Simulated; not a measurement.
Clean, relaxed (100) surface of Al, space group Fm-3m (No. 225) (top face towards +c; atoms held fixed, by place in the list: 1, 2, 3, 4, 5, 6, 7, 8):

```
CELL_PARAMETERS angstrom
5.63242 0.00000 0.00000
0.00000 5.63242 0.00000
0.00000 0.00000 22.97409
ATOMIC_POSITIONS crystal
Al 0.25000 0.25000 0.36998
Al 0.25000 0.75000 0.36998
Al 0.75000 0.25000 0.36998
Al 0.75000 0.75000 0.36998
Al 0.50000 0.50000 0.45666
Al 0.50000 0.00000 0.45666
Al 0.00000 0.50000 0.45666
Al 0.00000 0.00000 0.45666
Al 0.75000 0.75000 0.54696
Al 0.75000 0.25000 0.54696
Al 0.25000 0.75000 0.54696
Al 0.25000 0.25000 0.54696
Al 0.00000 0.00000 0.63679
Al 0.00000 0.50000 0.63679
Al 0.50000 0.00000 0.63679
Al 0.50000 0.50000 0.63679
```

These are results of DFT PBE+D3(BJ), scalar-relativistic, plane waves, PAW, not measurements. Plane waves to 420 eV, a k mesh through Γ of 5×5×1 on the computed 16-atom cell and Gaussian smearing (0.10 eV); no spin polarisation. The cell repeats along c with a dipole correction in the vacuum.

E_ads counts from the clean slab and the free adsorbate (spin-polarised where it has unpaired electrons); negative means bound. With the adsorbate the cell is lengthened along c to keep the vacuum.

(1) Mg (atom) is put at the hollow (over Al) at (0.75, 0.75) site, one adsorbate per 31.7 Å². What structure does it relax to?

Each end is the local minimum or symmetric point that its start leads to. The slab is only 6.0 Å thick, so the energies aren't converged with thickness.

## Answers

(1) E_ads = -1.47 eV. Contacts: Mg–Al 2.82 Å, Mg–Al 2.82 Å, Mg–Al 2.82 Å, Mg–Al 2.82 Å.

```yaml
crystal:
  lattice:
    - [5.63242, 0.00000, 0.00000]
    - [0.00000, 5.63242, 0.00000]
    - [0.00000, 0.00000, 24.97409]
  atoms:
    - { symbol: Al, position: [0.25000, 0.25000, 0.34035] }
    - { symbol: Al, position: [0.25000, 0.75000, 0.34035] }
    - { symbol: Al, position: [0.75000, 0.25000, 0.34035] }
    - { symbol: Al, position: [0.75000, 0.75000, 0.34035] }
    - { symbol: Al, position: [0.50000, 0.50000, 0.42009] }
    - { symbol: Al, position: [0.50000, 0.00000, 0.42009] }
    - { symbol: Al, position: [0.00000, 0.50000, 0.42009] }
    - { symbol: Al, position: [0.00000, 0.00000, 0.42009] }
    - { symbol: Al, position: [0.75000, 0.75000, 0.50563] }
    - { symbol: Al, position: [0.75000, 0.25000, 0.50345] }
    - { symbol: Al, position: [0.25000, 0.75000, 0.50345] }
    - { symbol: Al, position: [0.25000, 0.25000, 0.50136] }
    - { symbol: Al, position: [0.00838, 0.00838, 0.58545] }
    - { symbol: Al, position: [0.00838, 0.49162, 0.58545] }
    - { symbol: Al, position: [0.49162, 0.00838, 0.58545] }
    - { symbol: Al, position: [0.49162, 0.49162, 0.58545] }
    - { symbol: Mg, position: [0.75000, 0.75000, 0.66288] }
```

Wall time of the runs, where recorded: PBE+D3(BJ) cell relaxation, 2.6 s on 2 threads; PBE+D3(BJ) single point, 6.8 s on one thread; PBE+D3(BJ) relaxation (4 runs, 16 to 17 atoms), 17 to 34 s each on 4 threads. They ran on Intel Xeon 6975P-C (Granite Rapids) or Intel Xeon Platinum 8375C (Ice Lake), where recorded. Launch command of the longest: `dft run input.yaml --threads 4 --pin off --max-ram 10240MiB --backend cpu --events-out ev --progress --plain --runs-dir out`. The times give a sense of scale, and aren't a controlled comparison. Some hosts were shared with other jobs. The program was a development build.
